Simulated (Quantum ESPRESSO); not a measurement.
**TePd under changes of volume**

One of the cells (21.171 Å³/atom); the others are scaled copies at fixed shape and fractional positions:

```
Te Pd
1.0
     4.15210    0.00000    0.00000
    -2.07605    3.59582    0.00000
     0.00000    0.00000    5.67190
Te Pd
2 2
Direct
  0.66667 0.33333 0.75000
  0.33333 0.66667 0.25000
  0.00000 0.00000 0.50000
  0.00000 0.00000 0.00000
```

```yaml
Program: Quantum ESPRESSO 7.5
Functional: PBEsol
Potentials_or_basis: GBRV 1.5 PBEsol
Cutoff: 612 eV
Density_cutoff: 4898 eV
k_mesh: 7 × 7 × 5
Occupations: fermi-dirac, width 0.05 eV
Spin: no spin polarisation
```

```csv
volume (Å³/atom),energy over the lowest point (meV/atom),pressure (GPa)
19.900,36.60,9.1
20.324,16.61,5.8
20.747,4.71,3.0
21.171,0.00,0.4
21.594,?,?
22.018,8.87,-3.8
22.441,21.05,-5.6
```

Question: What does the run at 21.594 Å³/atom give?

Answer: Energy over the lowest point 1.63 meV/atom; pressure -1.8 GPa.

Worked out: A Birch-Murnaghan fit of order 3 (a polynomial in V^(-2/3)) to the other rows has its minimum at 21.27 Å³/atom with B0 = V·E''(V) = 117 GPa and B' = 5.1 at fixed shape and positions, which overstates the stiffness. It gives 1.62 meV/atom at 21.594 Å³/atom, against the run's 1.63, and -dE/dV = -1.7 GPa, against -1.8.

Energies are extrapolated to zero smearing.

Time and hardware: 7 timed runs behind this (PBEsol single point; inputs of 4 atoms) took 26 to 43 s of wall time each (median 30 s), on 2 MPI ranks of Intel Xeon at 2.7 GHz. Launch command: `OMP_NUM_THREADS=1 mpirun -n 2 pw.x -nk 2 -in pw.in > pw.out`. The hosts were shared with other jobs, which can slow a run.
